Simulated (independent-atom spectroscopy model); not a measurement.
# Microprobe k-ratios of CeZn₅

Material: CeZn₅, density 7.096 g/cm³ (from a cell in the Crystallography Open Database). k-ratios are calculated against notional pure-element standards by Monte Carlo with 8000 tracks; absorption is included, secondary fluorescence is not, and H to Be give no line.

Beam 20 keV at normal incidence, take-off angle 40°.

| line | mass share (%) | k-ratio | k / mass fraction | escaping fraction | mean depth (nm) |
| --- | --- | --- | --- | --- | --- |
| Ce Lα | 30.0 | 0.277 | 0.92 | 0.91 | 350 |
| Zn Kα | 70.0 | 0.715 | 1.02 | 0.96 | 290 |

Run: 0.62 s of CPU time on 1 thread of Intel(R) Xeon(R) Processor @ 2.60GHz (shared host), peak memory 0.87 GiB. The time includes the standards where they had not yet been cached.
